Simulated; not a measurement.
**MgSe: the effect of functional**

The system is MgSe.

```
Se Mg
1.0
     0.00000    2.98859    2.98859
     2.98859    0.00000    2.98859
     2.98859    2.98859    0.00000
Se Mg
1 1
Direct
  0.75000 0.75000 0.75000
  0.00000 0.00000 0.00000
```

The cell comes from a database or a generator and needn't be the stable form of this composition.

The cell isn't the ideal one: volume scaled by 1.02.

Alike in all runs:

```yaml
Program: an electronic-structure code
Task: single point
Potentials_or_basis: all-electron LAPW, scalar-relativistic
Basis_error_allowed: 0.001 eV/atom
k_mesh: 8 × 8 × 8
Occupations: fermi-dirac, width 0.05 eV
Spin: no spin polarisation
```

```csv
functional,cutoff,gap on the mesh (eV),pressure (GPa)
LDA,222 eV (chosen from the basis error),?,?
PBEsol,222 eV (chosen from the basis error),2.44,-0.9
r2SCAN,221 eV (chosen from the basis error),3.27,-0.7
```

What does the run with functional LDA give?

gap on the mesh 2.32 eV; pressure -2.4 GPa.

Wall time of the runs with 2 atoms in the input: LDA single point, 8.1 s; r2SCAN single point, 12 s; PBEsol single point, 12 s. They ran on one thread of Intel Xeon at 2.7 GHz. The times give a sense of scale, and aren't a controlled comparison. The hosts were shared, so the times are rough. The program was a development build.
